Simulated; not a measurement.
## A plane-wave run on Rb$_{2}$HfF$_{6}$

input.yaml

```yaml
crystal:
  lattice:
    - [6.182059, 0.0, 0.0]
    - [-3.09103, 5.353821, 0.0]
    - [0.0, 0.0, 4.852725]
  atoms:
    - { symbol: Hf, position: [0.0, 0.0, 0.0] }
    - { symbol: F, position: [0.167, 0.833, 0.206] }
    - { symbol: F, position: [0.167, 0.334, 0.206] }
    - { symbol: F, position: [0.666, 0.833, 0.206] }
    - { symbol: F, position: [0.833, 0.167, 0.794] }
    - { symbol: F, position: [0.334, 0.167, 0.794] }
    - { symbol: F, position: [0.833, 0.666, 0.794] }
    - { symbol: Rb, position: [0.3333, 0.6667, 0.691] }
    - { symbol: Rb, position: [0.6667, 0.3333, 0.309] }
  symmetry: { tolerance: 0.0003 }
kpoints:
  mp_grid: { grid: [5, 5, 5], shift: [0, 0, 0] }
  band_path:
    path:
      - [0.0, 0.0, 0.0]
      - [0.5, 0.0, 0.0]
      - [0.33333333, 0.33333333, 0.0]
      - [0.0, 0.0, 0.0]
      - [0.0, 0.0, 0.5]
      - [0.5, 0.0, 0.5]
      - [0.33333333, 0.33333333, 0.5]
      - [0.0, 0.0, 0.5]
      - [0.5, 0.0, 0.5]
      - [0.5, 0.0, 0.0]
      - [0.33333333, 0.33333333, 0.5]
    npoints: 6
magnetization:
  spin_polarized: false
scf:
  occupations: { method: fermi_dirac }
  lower_state_search: "off"
  max_iter: 200
hamiltonian:
  pseudopotentials: { kind: paw }
  xc: r2scan
basis:
  ecutwfc: 500
  fft_grid_basis: typed
output:
  forces: true
  stress: true
  eigenvalues: true
  bader: true
  populations: true
  elf: true
  write_potential: true
  volumetric_format: npy
  dos:
    e_range: [-12, 8]
    de: 0.05
    projected: { site_lists: { F: [F], Hf: [Hf], Rb: [Rb] } }
checkpoint:
  read: saved_state
```

The saved state is an earlier solution for the same cell, perhaps on another mesh. 

Output (shortened):

```
SCF iter   1: F=-27163.1057 eV  Δρ=7.21e-4  dr2=4.64e-4  dr2_τ=5.30e-4
SCF iter   2: F=-27163.1058 eV  Δρ=3.80e-4  dr2=1.43e-4  dr2_τ=8.44e-5
SCF iter   3: F=-27163.1059 eV  Δρ=7.04e-5  dr2=6.01e-6  dr2_τ=8.90e-7
SCF iter   4: F=-27163.1058 eV  Δρ=3.71e-5  dr2=2.31e-6  dr2_τ=2.90e-7
SCF iter   5: F=-27163.1058 eV  Δρ=1.02e-5  dr2=2.09e-7  dr2_τ=5.10e-8
SCF iter   6: F=-27163.1058 eV  Δρ=3.76e-6  dr2=1.39e-8  dr2_τ=2.97e-9
Free energy (F): -27163.1058 eV
Harris-Foulkes:  -27163.1058 eV  (|F-HF|=7.01e-9)
Internal energy: -27163.1058 eV  (E = F + TS)
E sigma→0 (E₀):  -27163.1058 eV
Fermi energy:    5.2936 eV
--- Forces (eV/Å), atoms counted from 1 ---
  atom   1  Hf     0.0000     0.0000     0.0000
  atom   2  F     -0.8624     0.4979     0.1077
  atom   3  F      0.0000    -0.9958     0.1077
  atom   4  F      0.8624     0.4979     0.1077
  atom   5  F      0.8624    -0.4979    -0.1077
  atom   6  F     -0.8624    -0.4979    -0.1077
  atom   7  F      0.0000     0.9958    -0.1077
  atom   8  Rb     0.0000     0.0000     0.0572
  atom   9  Rb     0.0000     0.0000    -0.0572
--- Stress (GPa, compression-positive) ---
       -5.0721       0.0000       0.0000
        0.0000      -5.0721       0.0000
        0.0000       0.0000      -1.5139
  P = ⅓ Tr σ = -3.8860 GPa (-38.860 kbar)
--- Bader charges: 9 sites ---
  site symbol  charge [e]  shift [e]
     0     Hf      2.8830     0.0058
     1      F     -0.7888     0.0010
     2      F     -0.7888     0.0010
     3      F     -0.7888     0.0010
     4      F     -0.7888     0.0010
     5      F     -0.7888     0.0010
     6      F     -0.7888     0.0010
     7     Rb      0.9248     0.0000
     8     Rb      0.9248     0.0000
```

Origin: a database entry at a rescaled volume.

Run time: the run behind this (9 atoms in its input) took 80 s of wall time on one thread (processor not recorded). The program was a development build.
